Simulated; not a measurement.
MnSn$_{2}$ (I4/mcm)

Theory: DFT PBE, scalar-relativistic, plane waves, PAW.

Settings: cutoff 420 eV, Γ-centred mesh 8×8×8 on the computed 6-atom cell, Gaussian smearing of 0.10 eV; collinear spin from starting moments 2.73 2.73 0 0 0 0 μB.

The structure is relaxed at this level of theory with its symmetry kept. Whether it is the stable form of this composition wasn't checked.

```yaml
crystal:
  lattice:
    - [-3.32216, 3.32216, 2.70641]
    - [3.32216, -3.32216, 2.70641]
    - [3.32216, 3.32216, -2.70641]
  atoms:
    - { symbol: Mn, position: [0.75000, 0.75000, 0.00000] }
    - { symbol: Mn, position: [0.25000, 0.25000, 0.00000] }
    - { symbol: Sn, position: [0.16497, 0.66497, 0.82994] }
    - { symbol: Sn, position: [0.66497, 0.83503, 0.50000] }
    - { symbol: Sn, position: [0.83503, 0.33503, 0.17006] }
    - { symbol: Sn, position: [0.33503, 0.16497, 0.50000] }
```

Q: Formation energy from the elements' standard states (uncorrected)?

A: +0.032 eV/atom.

Q: Density of states at the Fermi level?

A: 4.01 states/eV per cell.

Q: Löwdin character within 0.5 eV of the Fermi level?

A: Mn 3d 60 %, Sn 5p 29 %.

Q: Bader charges (e)?

A: Mn (2 in the cell) 0.08, Sn (4 in the cell) -0.04.

Q: Total moment?

A: 4.52 μB per cell.

Q: Site moments (μB; atoms counted from 1 over the whole cell)?

A: Mn (atom 1) 2.48, Mn (atom 2) 2.48, Sn (atom 3) -0.07, Sn (atom 4) -0.07, Sn (atom 5) -0.07, Sn (atom 6) -0.07.

Only parallel moments were tried here.

Only this magnetic start was tried.

Timing: 3 timed runs behind this (inputs of 2 to 29 atoms) needed 6.6 s to 3.5 min of wall time each, on 1 to 10 threads of Arm Neoverse V1 or Intel Xeon Platinum 8259CL (Skylake/Cascade Lake), where recorded. Launch command of the longest: `dft run input.yaml --threads 1 --pin off --max-ram 2560MiB --backend cpu --events-out ev --progress --plain --runs-dir out`. Some hosts were shared, and the program was a development build.
